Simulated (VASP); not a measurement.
# Local potentials: both potential tags set, so the file holds the electrostatic part alone

LVTOT writes the whole local potential to LOCPOT, and LVHAR leaves out exchange and correlation.

Each of these inputs has this fault, where another one for the same material works. The last column compares the two results.

| Material | Functional | What happens |
|---|---|---|
| BAs, F-43m (no. 216) | PBE | mean exchange-correlation potential 0.000 in place of -10.583 eV |
| SiC, F-43m (no. 216) | r2SCAN | mean exchange-correlation potential 0.000 in place of -11.934 eV |
| Cs, Im-3m (no. 229) | PBE | mean exchange-correlation potential 0.000 in place of -5.252 eV |
| InP, F-43m (no. 216) | PBEsol | mean exchange-correlation potential 0.000 in place of -9.476 eV |
| PbO, P4/nmm (no. 129) | PBE | mean exchange-correlation potential 0.000 in place of -9.828 eV |
| Rh, Fm-3m (no. 225) | LDA | mean exchange-correlation potential 0.000 in place of -14.390 eV |
| Ge, Fd-3m (no. 227) | LDA | mean exchange-correlation potential 0.000 in place of -10.284 eV |
| Si, Fd-3m (no. 227) | PBEsol | mean exchange-correlation potential 0.000 in place of -9.522 eV |

The input for BAs that works:

INCAR.step1:
```
SYSTEM = BAs
  ALGO = Normal
  EDIFF = 1E-6
  ENCUT = 500
  GGA = PE
  ISMEAR = 0
  KPAR = 2
  LASPH = .True.
  LCHARG = .False.
  LREAL = .False.
  LVHAR = .True.
  LWAVE = .True.
  NBANDS = 11
  NELM = 120
  PREC = Accurate
  SIGMA = 0.02
```

INCAR.step2, as INCAR.step1 but for:
```
- LVHAR = .True.
- LWAVE = .True.
+ ISTART = 1
+ LVTOT = .True.
+ LWAVE = .False.
```

KPOINTS:
```
Automatic mesh
0
Gamma
  7 7 7
  0 0 0
```

POSCAR:
```
BAs
1.0
    0.0000000000      2.3885000000      2.3885000000
    2.3885000000      0.0000000000      2.3885000000
    2.3885000000      2.3885000000      0.0000000000
As B
1 1
Direct
    0.7500000000      0.7500000000      0.7500000000
    0.0000000000      0.0000000000      0.0000000000
```

Commands (each step's output is kept before the next begins):
```
cat potpaw_PBE.64/As/POTCAR potpaw_PBE.64/B/POTCAR > POTCAR
cp INCAR.step1 INCAR
mpirun -np 2 vasp_std > vasp.out
cp INCAR.step2 INCAR
mpirun -np 2 vasp_std > vasp.out
```

Changes against the working input:
```
(step 2)
+ LVHAR = True
```

The working inputs serve as the yardstick here. Their own meshes and cutoffs needn't be converged.

Timing: 24 timed runs behind this took 3.5 s to 8.1 min of wall time each (median 12 s), on 2 to 4 MPI ranks of various AMD EPYC and Intel Xeon processors. Of these: LDA relaxation (2 runs), 50 to 87 s each on 2 MPI ranks; PBEsol relaxation (2 runs, 2 atoms), 97 s to 2.2 min each on 2 MPI ranks; PBE relaxation (3 runs), 68 s to 5.3 min each on 2 to 4 MPI ranks; r2SCAN relaxation (2 atoms), 8.1 min on 2 MPI ranks. Each time covers all that its run computed. The hosts were shared, so the times are rough.
